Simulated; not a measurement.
Guessed and relaxed cells of TePd

The cell of TePd is invented: species swapped into a database cell of WN (P-6m2, No. 187), with Pd on the W sites and Te on the N sites. Its size is a rough estimate.

start.cif

```cif
data_structure
_symmetry_space_group_name_H-M 'P-6m2'
_symmetry_Int_Tables_number 187
_cell_length_a 3.6131
_cell_length_b 3.6131
_cell_length_c 3.5381
_cell_angle_alpha 90.000
_cell_angle_beta 90.000
_cell_angle_gamma 120.000
_cell_volume 40.00
loop_
_atom_site_label
_atom_site_type_symbol
_atom_site_symmetry_multiplicity
_atom_site_Wyckoff_symbol
_atom_site_fract_x
_atom_site_fract_y
_atom_site_fract_z
_atom_site_occupancy
Te1 Te 1 a 0.00000 0.00000 0.00000 1
Pd1 Pd 1 d 0.33333 0.66667 0.50000 1
```

Method: DFT PBE, scalar-relativistic, plane waves, PAW. Cutoff 420 eV, Gaussian smearing, Γ-centred meshes. Cell and atoms relax first on a coarse mesh and then on a finer one. In between, the cell is made exact in the group found at 0.06 Å. In metals the finer mesh still leaves noise of several meV/atom or more. The steps can't lower the symmetry of their start. No spin polarisation in the relaxation; trial moments died out in a coarse test.

end.cif

```cif
data_structure
_symmetry_space_group_name_H-M 'P-6m2'
_symmetry_Int_Tables_number 187
_cell_length_a 4.0764
_cell_length_b 4.0764
_cell_length_c 3.1929
_cell_angle_alpha 90.000
_cell_angle_beta 90.000
_cell_angle_gamma 120.000
_cell_volume 45.95
loop_
_atom_site_label
_atom_site_type_symbol
_atom_site_symmetry_multiplicity
_atom_site_Wyckoff_symbol
_atom_site_fract_x
_atom_site_fract_y
_atom_site_fract_z
_atom_site_occupancy
Te1 Te 1 a 0.00000 0.00000 0.00000 1
Pd1 Pd 1 d 0.33333 0.66667 0.50000 1
```

The symmetry stays P-6m2 (No. 187). The end has the tungsten carbide type. The volume per atom grows by 14.9 %, from 20.0 to 23.0 Å³. The shortest distance goes from 2.74 Å (Te–Pd) to 2.84 Å (Te–Pd). The ratio c/a of the conventional cell changes by a factor of 0.80. The energy falls by about 0.13 eV/atom (the start's value is from the coarse mesh).

```yaml
Volume_per_atom: 22.97 Å³
Density: 8.46 g/cm³
Formation_energy: −0.17 eV/atom
Gap_on_the_18×18×18_mesh_of_the_2-atom_cell: 0 eV (a metal)
```

Energies over the elements count from the elements' standard structures at the same level, with no fitted energy shifts.

The last run used Gaussian smearing of 0.10 eV. Spin–orbit coupling, which can matter for Te, is left out. The reference form of Te is held partly by dispersion forces, which this level lacks. Symmetry constrained the relaxation, so the result can be a saddle point. In all, the 3 runs took 3.1 min on 1 thread of Arm Neoverse V2 (shared host). Another cell of TePd relaxed alike, in P6_3/mmc (a cell as deposited in COD), lies 176 meV/atom lower, so this cell isn't the stable form at this level.
